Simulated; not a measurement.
## Si: the change of energy less reference with wave cutoff

One setting of a density functional single point varied, free energy counted from the run at the reference value, pressure positive in compression; periodic cell, basis, potentials, k mesh and filling as listed. The results are calculated, by an electronic-structure code.

Structure of every row (space group P6_3/mmc, No. 194):
```
Si
1.0
      3.8313     0.0000     0.0000
     -1.9157     3.3180     0.0000
      0.0000     0.0000     6.3326
Si
4
Direct
  0.33333 0.66667 0.06301
  0.66667 0.33333 0.56301
  0.33333 0.66667 0.43699
  0.66667 0.33333 0.93699
```

Settings of every row: functional PBE; dispersion none; potentials PAW; k mesh 6x6x4; k shift 0x0x0; occupations cold; smearing width 0.15 eV; spin none; varied setting wave cutoff; reference wave cutoff 550 eV.

Limits: coarse k mesh, up to 40 meV an atom off; the cell comes from a prototype or a list of computed structures and needn't be the stable phase.

Limits of some rows: cutoff under the advised one (row 1, 2, 3).

| row | wave cutoff (eV) | energy less reference (meV/atom) |
| --- | --- | --- |
| 1 | 250 | 54.13 |
| 2 | 325 | ? |
| 3 | 400 | 0.55 |
| 4 | 475 | 0.04 |
| 5 | 550 | 0 |

Question: what energy less reference should row 2 give?

Worked fit of energy less reference. Measure energy less reference from the row at the highest cutoff, 0.00 meV/atom, and take the logarithm of what remains: 250 → 3.99, 400 → -0.60, 475 → -3.22. A straight line through these is ln|rest| = 11.998 − 0.03184 × cutoff, so the rest falls by a factor of e every 31.4 eV; from 3 rows that is a rough guide, not a law, and the row at the highest cutoff isn't the limit itself. At 325 eV the line gives ln|rest| = 1.650, a rest of 5.21 meV/atom, and so 0.00 + 5.21 = 5.21 meV/atom.

The calculation gave 9.19 meV/atom. The fit lies 3.98 meV/atom (43 % of the value, 7.4 % of the column's range) below it; its largest miss of a shown row is 2.58 meV/atom.

Run times: 5 timed runs behind this (inputs of 4 atoms) took 0.53 to 1.5 s of wall time each (median 0.9 s), on one thread of Intel Xeon at 2.6 GHz (Ice Lake). The hosts were shared with other jobs. The program was a development build.
